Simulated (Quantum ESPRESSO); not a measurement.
# TaW (Cmmm) in Quantum ESPRESSO: reference runs

How does TaW come out in PBEsol? The cell is run as given and disturbed.

Everything below comes from runs of Quantum ESPRESSO 7.5. Logs are shortened: lines on timing, memory, paths and dates and some standing lists are left out, and cuts for length are marked.

## (1) The structure

The structure is orthorhombic, space group Cmmm (No. 65). Conventional cell: a = 3.228 Å, b = 4.614 Å, c = 4.521 Å, α = 90.00°, β = 90.00°, γ = 90.00°. W (site symmetry mmm) has 4 Ta at 2.78 Å and 4 W at 2.82 Å as nearest neighbours. Ta (site symmetry mmm) is surrounded by 4 W at 2.78 Å and 4 Ta at 2.82 Å.

The cell comes from a database or a generator and needn't be the stable form of this composition.

## (2) Single point, PBEsol

Contents of pw.in:

```
&CONTROL
  calculation = 'scf'
  prefix = 'pwscf'
  outdir = './tmp'
  pseudo_dir = './pseudo'
  tprnfor = .true.
  tstress = .true.
  disk_io = 'low'
/
&SYSTEM
  ibrav = 0
  celldm(1) = 8
  nat = 2
  ntyp = 2
  ecutwfc = 56
  ecutrho = 448
  nbnd = 21
  occupations = 'smearing'
  smearing = 'fd'
  degauss = 0.00367493
/
&ELECTRONS
  conv_thr = 4d-10
  electron_maxstep = 120
  mixing_beta = 0.5
/
ATOMIC_SPECIES
W    183.8400 w_pbesol_v1.2.uspp.F.UPF
Ta   180.9479 ta_pbesol_v1.uspp.F.UPF
CELL_PARAMETERS alat
  0.3812826678717  -0.5449557946910   0.0000000000000
  0.3812826678717   0.5449557946910   0.0000000000000
  0.0000000000000   0.0000000000000   1.0680255869023
ATOMIC_POSITIONS crystal
W      0.5000000000    0.5000000000    0.5000000000
Ta     0.0000000000    0.0000000000    0.0000000000
K_POINTS automatic
10 10 6 0 0 0
```

Contents of pp_density.in:

```
&INPUTPP
  prefix = 'pwscf'
  outdir = './tmp'
  filplot = 'density.dat'
  plot_num = 0
/
&PLOT
  nfile = 1
  filepp(1) = 'density.dat'
  iflag = 3
  output_format = 6
  fileout = 'density.cube'
/
```

Contents of pp_potential.in:

```
&INPUTPP
  prefix = 'pwscf'
  outdir = './tmp'
  filplot = 'potential.dat'
  plot_num = 11
/
&PLOT
  nfile = 1
  filepp(1) = 'potential.dat'
  iflag = 3
  output_format = 6
  fileout = 'potential.cube'
/
```

Potentials or basis: GBRV 1.5 PBEsol.

Started as:

```sh
> OMP_NUM_THREADS=1 mpirun -n 2 pw.x -nk 2 -in pw.in > pw.out
> OMP_NUM_THREADS=1 mpirun -n 1 pp.x -in pp_density.in > pp_density.out
> OMP_NUM_THREADS=1 mpirun -n 1 pp.x -in pp_potential.in > pp_potential.out
```

pw.out:

```text
This program is part of the open-source Quantum ESPRESSO suite
     for quantum simulation of materials; please cite
         "P. Giannozzi et al., J. Phys.:Condens. Matter 21 395502 (2009);
         "P. Giannozzi et al., J. Phys.:Condens. Matter 29 465901 (2017);
         "P. Giannozzi et al., J. Chem. Phys. 152 154105 (2020);
     in publications or presentations arising from this work. More details at

     Message from routine setup:
     using ibrav=0 with symmetry is DISCOURAGED, use correct ibrav instead

     K-points division:     npool     =       2
     Subspace diagonalization in iterative solution of the eigenvalue problem:
     a serial algorithm will be used

     G-vector sticks info
     --------------------
     sticks:   dense  smooth     PW     G-vecs:    dense   smooth      PW
     Sum         949     471    159                36361    12847    2433

     Using Slab Decomposition

     bravais-lattice index     =            0
     lattice parameter (alat)  =       8.0000  a.u.
     unit-cell volume          =     227.2427 (a.u.)^3
     number of atoms/cell      =            2
     number of atomic types    =            2
     number of electrons       =        27.00
     number of Kohn-Sham states=           21
     kinetic-energy cutoff     =      56.0000  Ry
     charge density cutoff     =     448.0000  Ry
     scf convergence threshold =      4.0E-10
     mixing beta               =       0.5000
     number of iterations used =            8  plain     mixing
     Exchange-correlation= SLA  PW   PSX  PSC
                           (   1   4  10   8   0   0   0)

     celldm(1)=   8.000000  celldm(2)=   0.000000  celldm(3)=   0.000000
     celldm(4)=   0.000000  celldm(5)=   0.000000  celldm(6)=   0.000000

     crystal axes: (cart. coord. in units of alat)
               a(1) = (   0.381283  -0.544956   0.000000 )
               a(2) = (   0.381283   0.544956   0.000000 )
               a(3) = (   0.000000   0.000000   1.068026 )

     reciprocal axes: (cart. coord. in units 2 pi/alat)
               b(1) = (  1.311363 -0.917506  0.000000 )
               b(2) = (  1.311363  0.917506 -0.000000 )
               b(3) = ( -0.000000  0.000000  0.936307 )

     PseudoPot. # 1 for W  read from file:
     w_pbesol_v1.2.uspp.F.UPF
     Pseudo is Ultrasoft + core correction, Zval = 14.0
     Generated by new atomic code, or converted to UPF format
     Using radial grid of  923 points,  8 beta functions with:
                l(1) =   0
                l(2) =   0
                l(3) =   0
                l(4) =   1
                l(5) =   1
                l(6) =   2
                l(7) =   2
                l(8) =   3
     Q(r) pseudized with  6 coefficients,  rinner =    1.350   1.350   1.350
                                                       1.350   1.350   1.350
                                                       1.350

     PseudoPot. # 2 for Ta read from file:
     ta_pbesol_v1.uspp.F.UPF
     Pseudo is Ultrasoft + core correction, Zval = 13.0
     Generated by new atomic code, or converted to UPF format
     Using radial grid of  921 points,  7 beta functions with:
                l(1) =   0
                l(2) =   0
                l(3) =   1
                l(4) =   1
                l(5) =   2
                l(6) =   2
                l(7) =   3
     Q(r) pseudized with  6 coefficients,  rinner =    1.300   1.300   1.300
                                                       1.300   1.300   1.300
                                                       1.300

     atomic species   valence    mass     pseudopotential
     W                14.00   183.84000     W ( 1.00)
     Ta               13.00   180.94790     Ta( 1.00)

      8 Sym. Ops., with inversion, found

   Cartesian axes

     site n.     atom                  positions (alat units)
         1        W      tau(   1) = (   0.3812827   0.0000000   0.5340128  )
         2        Ta     tau(   2) = (   0.0000000   0.0000000   0.0000000  )

     number of k points=   124  Fermi-Dirac smearing, width (Ry)=  0.0037

     Number of k-points >= 100: set verbosity='high' to print them.

     Dense  grid:    36361 G-vectors     FFT dimensions: (  36,  36,  60)

     Smooth grid:    12847 G-vectors     FFT dimensions: (  25,  25,  45)

     Initial potential from superposition of free atoms

     starting charge      26.8987, renormalised to      27.0000

     negative rho (up, down):  1.564E-01 0.000E+00
     Starting wfcs are   26 randomized atomic wfcs

     Self-consistent Calculation

     iteration #  1     ecut=    56.00 Ry     beta= 0.50
     Davidson diagonalization with overlap
     ethr =  1.00E-02,  avg # of iterations =  2.4

     Threshold (ethr) on eigenvalues was too large:
     Diagonalizing with lowered threshold

     Davidson diagonalization with overlap
     ethr =  2.61E-04,  avg # of iterations =  1.9

     negative rho (up, down):  1.604E-01 0.000E+00

     total energy              =    -300.80188959 Ry
     estimated scf accuracy    <       0.07654684 Ry

     iteration #  2     ecut=    56.00 Ry     beta= 0.50
     Davidson diagonalization with overlap
     ethr =  2.84E-04,  avg # of iterations =  2.0

     negative rho (up, down):  1.629E-01 0.000E+00

     total energy              =    -300.80101963 Ry
     estimated scf accuracy    <       0.02393710 Ry

     iteration #  3     ecut=    56.00 Ry     beta= 0.50
     Davidson diagonalization with overlap
     ethr =  8.87E-05,  avg # of iterations =  2.3

     negative rho (up, down):  1.644E-01 0.000E+00

     total energy              =    -300.80273571 Ry
     estimated scf accuracy    <       0.06967880 Ry

     iteration #  4     ecut=    56.00 Ry     beta= 0.50
     Davidson diagonalization with overlap
     ethr =  8.87E-05,  avg # of iterations =  1.6

     negative rho (up, down):  1.660E-01 0.000E+00

     total energy              =    -300.81042401 Ry
     estimated scf accuracy    <       0.00025431 Ry

     iteration #  5     ecut=    56.00 Ry     beta= 0.50
     Davidson diagonalization with overlap
     ethr =  9.42E-07,  avg # of iterations =  3.9

     negative rho (up, down):  1.660E-01 0.000E+00

     total energy              =    -300.81045516 Ry
     estimated scf accuracy    <       0.00002368 Ry

     iteration #  6     ecut=    56.00 Ry     beta= 0.50
     Davidson diagonalization with overlap
     ethr =  8.77E-08,  avg # of iterations =  2.0

     negative rho (up, down):  1.659E-01 0.000E+00

     total energy              =    -300.81045811 Ry
     estimated scf accuracy    <       0.00000033 Ry

     iteration #  7     ecut=    56.00 Ry     beta= 0.50
     Davidson diagonalization with overlap
     ethr =  1.22E-09,  avg # of iterations =  3.9

     negative rho (up, down):  1.659E-01 0.000E+00

     total energy              =    -300.81045820 Ry
     estimated scf accuracy    <       0.00000002 Ry

     iteration #  8     ecut=    56.00 Ry     beta= 0.50
     Davidson diagonalization with overlap
     ethr =  9.15E-11,  avg # of iterations =  2.0

     negative rho (up, down):  1.659E-01 0.000E+00

     total energy              =    -300.81045821 Ry
     estimated scf accuracy    <          3.5E-09 Ry

     iteration #  9     ecut=    56.00 Ry     beta= 0.50
     Davidson diagonalization with overlap
     ethr =  1.28E-11,  avg # of iterations =  2.0

     negative rho (up, down):  1.659E-01 0.000E+00

     End of self-consistent calculation

     Number of k-points >= 100: set verbosity='high' to print the bands.

     the Fermi energy is    20.1218 ev

!    total energy              =    -300.81045821 Ry
     estimated scf accuracy    <          1.9E-10 Ry
     smearing contrib. (-TS)   =      -0.00102633 Ry
     internal energy E=F+TS    =    -300.80943188 Ry

     The total energy is F=E-TS. E is the sum of the following terms:
     one-electron contribution =     -30.30912838 Ry
     hartree contribution      =      30.04982663 Ry
     xc contribution           =     -83.05925605 Ry
     ewald contribution        =    -217.49087408 Ry

     convergence has been achieved in   9 iterations

     negative rho (up, down):  1.659E-01 0.000E+00

     Forces acting on atoms (cartesian axes, Ry/au):

     atom    1 type  1   force =     0.00000000    0.00000000    0.00000000
     atom    2 type  2   force =     0.00000000    0.00000000    0.00000000

     Total force =     0.000000     Total SCF correction =     0.000000

     Computing stress (Cartesian axis) and pressure

     negative rho (up, down):  1.659E-01 0.000E+00
          total   stress  (Ry/bohr**3)                   (kbar)     P=      -50.08
  -0.00031379   0.00000000   0.00000000          -46.16        0.00        0.00
   0.00000000  -0.00037940   0.00000000            0.00      -55.81        0.00
   0.00000000   0.00000000  -0.00032818            0.00        0.00      -48.28

=------------------------------------------------------------------------------=
   JOB DONE.
=------------------------------------------------------------------------------=
```

It took 90 s on 2 MPI ranks of Intel Xeon at 2.50GHz (Skylake/Cascade Lake), shared host; peak memory 0.44 GiB.

Results:

```
Free energy            : -4092.7348 eV
Pressure               : -5.0 GPa
Band gap on the k mesh : none (metal or under the smearing width)
```

Spin-orbit coupling is left out, which matters for the levels of Ta, W.

## (3) Single point, PBEsol (atoms moved at random, drawn with an rms of 0.05 Å)

Contents of pw.in:

```
&CONTROL
  calculation = 'scf'
  prefix = 'pwscf'
  outdir = './tmp'
  pseudo_dir = './pseudo'
  tprnfor = .true.
  tstress = .true.
  disk_io = 'nowf'
/
&SYSTEM
  ibrav = 0
  nat = 2
  ntyp = 2
  ecutwfc = 56
  ecutrho = 448
  nbnd = 21
  occupations = 'smearing'
  smearing = 'fd'
  degauss = 0.00367493
/
&ELECTRONS
  conv_thr = 4d-10
  electron_maxstep = 120
  mixing_beta = 0.5
/
ATOMIC_SPECIES
W    183.8400 w_pbesol_v1.2.uspp.F.UPF
Ta   180.9479 ta_pbesol_v1.uspp.F.UPF
CELL_PARAMETERS angstrom
   1.6141287900   -2.3070255000    0.0000000000
   1.6141287900    2.3070255000    0.0000000000
   0.0000000000    0.0000000000    4.5213984100
ATOMIC_POSITIONS crystal
W      0.5056840000    0.5118420000    0.5107140000
Ta     0.0022800000    0.0086190000    0.0072800000
K_POINTS automatic
10 10 6 0 0 0
```

Potentials or basis: GBRV 1.5 PBEsol.

Started as:

```sh
> OMP_NUM_THREADS=1 mpirun -n 2 pw.x -nk 2 -in pw.in > pw.out
```

pw.out:

```text
This program is part of the open-source Quantum ESPRESSO suite
     for quantum simulation of materials; please cite
[... 7 lines left out ...]
     a serial algorithm will be used

     G-vector sticks info
     --------------------
     sticks:   dense  smooth     PW     G-vecs:    dense   smooth      PW
     Sum         949     471    159                36361    12847    2433

     Using Slab Decomposition

     bravais-lattice index     =            0
     lattice parameter (alat)  =       5.3208  a.u.
     unit-cell volume          =     227.2427 (a.u.)^3
     number of atoms/cell      =            2
     number of atomic types    =            2
     number of electrons       =        27.00
     number of Kohn-Sham states=           21
     kinetic-energy cutoff     =      56.0000  Ry
     charge density cutoff     =     448.0000  Ry
     scf convergence threshold =      4.0E-10
     mixing beta               =       0.5000
     number of iterations used =            8  plain     mixing
     Exchange-correlation= SLA  PW   PSX  PSC
                           (   1   4  10   8   0   0   0)

     celldm(1)=   5.320772  celldm(2)=   0.000000  celldm(3)=   0.000000
     celldm(4)=   0.000000  celldm(5)=   0.000000  celldm(6)=   0.000000

     crystal axes: (cart. coord. in units of alat)
               a(1) = (   0.573274  -0.819364   0.000000 )
               a(2) = (   0.573274   0.819364   0.000000 )
               a(3) = (   0.000000   0.000000   1.605821 )

     reciprocal axes: (cart. coord. in units 2 pi/alat)
               b(1) = (  0.872183 -0.610230  0.000000 )
               b(2) = (  0.872183  0.610230 -0.000000 )
               b(3) = ( -0.000000  0.000000  0.622735 )

     PseudoPot. # 1 for W  read from file:
     w_pbesol_v1.2.uspp.F.UPF
     Pseudo is Ultrasoft + core correction, Zval = 14.0
     Generated by new atomic code, or converted to UPF format
     Using radial grid of  923 points,  8 beta functions with:
                l(1) =   0
                l(2) =   0
                l(3) =   0
                l(4) =   1
                l(5) =   1
                l(6) =   2
                l(7) =   2
                l(8) =   3
     Q(r) pseudized with  6 coefficients,  rinner =    1.350   1.350   1.350
                                                       1.350   1.350   1.350
                                                       1.350

     PseudoPot. # 2 for Ta read from file:
     ta_pbesol_v1.uspp.F.UPF
     Pseudo is Ultrasoft + core correction, Zval = 13.0
     Generated by new atomic code, or converted to UPF format
     Using radial grid of  921 points,  7 beta functions with:
                l(1) =   0
                l(2) =   0
                l(3) =   1
                l(4) =   1
                l(5) =   2
                l(6) =   2
                l(7) =   3
     Q(r) pseudized with  6 coefficients,  rinner =    1.300   1.300   1.300
                                                       1.300   1.300   1.300
                                                       1.300

     atomic species   valence    mass     pseudopotential
     W                14.00   183.84000     W ( 1.00)
     Ta               13.00   180.94790     Ta( 1.00)

     No symmetry found

   Cartesian axes

     site n.     atom                  positions (alat units)
         1        W      tau(   1) = (   0.5833215   0.0050456   0.8201151  )
         2        Ta     tau(   2) = (   0.0062481   0.0051939   0.0116904  )

     number of k points=   304  Fermi-Dirac smearing, width (Ry)=  0.0037

     Number of k-points >= 100: set verbosity='high' to print them.

     Dense  grid:    36361 G-vectors     FFT dimensions: (  36,  36,  60)

     Smooth grid:    12847 G-vectors     FFT dimensions: (  25,  25,  45)

     Initial potential from superposition of free atoms

     starting charge      26.8987, renormalised to      27.0000

     negative rho (up, down):  1.552E-01 0.000E+00
     Starting wfcs are   26 randomized atomic wfcs

     Self-consistent Calculation

     iteration #  1     ecut=    56.00 Ry     beta= 0.50
     Davidson diagonalization with overlap
     ethr =  1.00E-02,  avg # of iterations =  2.4

     Threshold (ethr) on eigenvalues was too large:
     Diagonalizing with lowered threshold

     Davidson diagonalization with overlap
     ethr =  2.61E-04,  avg # of iterations =  1.9

     negative rho (up, down):  1.593E-01 0.000E+00

     total energy              =    -300.80172252 Ry
     estimated scf accuracy    <       0.07661686 Ry

     iteration #  2     ecut=    56.00 Ry     beta= 0.50
     Davidson diagonalization with overlap
     ethr =  2.84E-04,  avg # of iterations =  2.0
[... 19 lines left out ...]
     negative rho (up, down):  1.646E-01 0.000E+00

     total energy              =    -300.81027504 Ry
     estimated scf accuracy    <       0.00026980 Ry

     iteration #  5     ecut=    56.00 Ry     beta= 0.50
     Davidson diagonalization with overlap
     c_bands:  1 eigenvalues not converged
     ethr =  9.99E-07,  avg # of iterations =  3.9

     negative rho (up, down):  1.649E-01 0.000E+00

     total energy              =    -300.81030832 Ry
     estimated scf accuracy    <       0.00005586 Ry

     iteration #  6     ecut=    56.00 Ry     beta= 0.50
     Davidson diagonalization with overlap
     ethr =  2.07E-07,  avg # of iterations =  2.0
[... 33 lines left out ...]
     iteration # 10     ecut=    56.00 Ry     beta= 0.50
     Davidson diagonalization with overlap
     ethr =  2.62E-12,  avg # of iterations =  2.0

     negative rho (up, down):  1.647E-01 0.000E+00

     End of self-consistent calculation

     Number of k-points >= 100: set verbosity='high' to print the bands.

     the Fermi energy is    20.1223 ev

!    total energy              =    -300.81031658 Ry
     estimated scf accuracy    <          7.1E-11 Ry
     smearing contrib. (-TS)   =      -0.00102462 Ry
     internal energy E=F+TS    =    -300.80929196 Ry

     The total energy is F=E-TS. E is the sum of the following terms:
     one-electron contribution =     -30.32443709 Ry
     hartree contribution      =      30.05761197 Ry
     xc contribution           =     -83.05954225 Ry
     ewald contribution        =    -217.48292459 Ry

     convergence has been achieved in  10 iterations

     negative rho (up, down):  1.647E-01 0.000E+00

     Forces acting on atoms (cartesian axes, Ry/au):

     atom    1 type  1   force =    -0.00386304    0.00010851   -0.00698073
     atom    2 type  2   force =     0.00386304   -0.00010851    0.00698073

     Total force =     0.011284     Total SCF correction =     0.000027

     Computing stress (Cartesian axis) and pressure

     negative rho (up, down):  1.647E-01 0.000E+00
          total   stress  (Ry/bohr**3)                   (kbar)     P=      -49.74
  -0.00031067   0.00000001   0.00000129          -45.70        0.00        0.19
   0.00000001  -0.00037794  -0.00000003            0.00      -55.60       -0.00
   0.00000129  -0.00000003  -0.00032578            0.19       -0.00      -47.92

=------------------------------------------------------------------------------=
   JOB DONE.
=------------------------------------------------------------------------------=
```

It took 2.5 min on 2 MPI ranks of Intel Xeon at 2.50GHz (Skylake/Cascade Lake), shared host; peak memory 0.52 GiB.

What came out:

| Item | Value |
| --- | --- |
| Free energy | -4092.7329 eV |
| Pressure | -5.0 GPa |
| Largest force | 0.205 eV/Å |
| Band gap on the k mesh | none (metal or under the smearing width) |

Forces in eV/Å, atoms in the order of the input:
```
W   -0.099  0.003 -0.179
Ta   0.099 -0.003  0.179
```

Levels at points of the mesh, in eV from the Fermi level:
| k point | band 11 | band 12 | band 13 | band 14 | band 15 | band 16 | band 17 | band 18 |
| --- | --- | --- | --- | --- | --- | --- | --- | --- |
| (0.00, 0.00, 0.00) | -2.23 | -0.09 | 0.08 | 0.40 | 1.72 | 2.80 | 3.02 | 4.03 |
| (0.00, 0.00, -0.50) | -1.57 | -0.86 | -0.59 | -0.11 | 2.05 | 2.09 | 2.88 | 3.41 |
| (0.00, -0.50, 0.00) | -2.13 | -1.62 | -1.20 | -0.80 | 2.32 | 3.55 | 3.71 | 5.18 |
| (0.00, -0.50, -0.50) | -2.40 | -1.99 | 1.34 | 1.76 | 2.99 | 3.20 | 4.43 | 5.03 |
| (-0.50, -0.50, 0.00) | -4.45 | -2.26 | 1.37 | 3.50 | 4.58 | 5.62 | 6.39 | 6.70 |
| (-0.50, -0.50, -0.50) | -2.63 | -2.25 | 0.16 | 0.79 | 1.13 | 1.84 | 5.74 | 7.70 |
| (0.50, 0.00, 0.00) | -2.13 | -1.62 | -1.20 | -0.80 | 2.32 | 3.55 | 3.71 | 5.18 |
| (0.50, 0.00, 0.50) | -2.40 | -1.99 | 1.34 | 1.76 | 2.99 | 3.20 | 4.43 | 5.03 |

The run has no spin-orbit coupling, so splittings on Ta, W are missing.
